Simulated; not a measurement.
RbAu: the effect of functional

The system is RbAu.

```
Au Rb
1.0
     4.15193    0.00000    0.00000
     0.00000    4.15193    0.00000
     0.00000    0.00000    4.15193
Au Rb
1 1
Direct
  0.00000 0.00000 0.00000
  0.50000 0.50000 0.50000
```

The cell isn't the ideal one: volume scaled by 1.04.

Alike in all runs:

```yaml
Program: an electronic-structure code
Task: single point
Potentials_or_basis: all-electron LAPW, scalar-relativistic
Cutoff: 127 eV (chosen from the basis error)
Basis_error_allowed: 0.001 eV/atom
k_mesh: 7 × 7 × 7
Occupations: fermi-dirac, width 0.05 eV
Spin: no spin polarisation
```

```csv
functional,gap on the mesh (eV),pressure (GPa)
LDA,1.06,-2.6
PBEsol,1.07,-1.2
r2SCAN,?,?
```

**Question.** What does the run with functional r2SCAN give?

**Answer.** gap on the mesh 1.40 eV; pressure -0.6 GPa.

Caveats: spin-orbit coupling is left out, which moves the levels of the heavy elements; an odd mesh through Γ misses points on the zone boundary, where band edges often lie.

Runs at the PBE level aren't shown here.

Wall time of the runs with 2 atoms in the input: LDA single point, 7.1 s; r2SCAN single point, 9 s; PBEsol single point, 9.8 s. They ran on one thread of Intel Xeon at 2.7 GHz. This isn't a like-for-like benchmark. The hosts were shared, so the times are rough. The program was a development build.
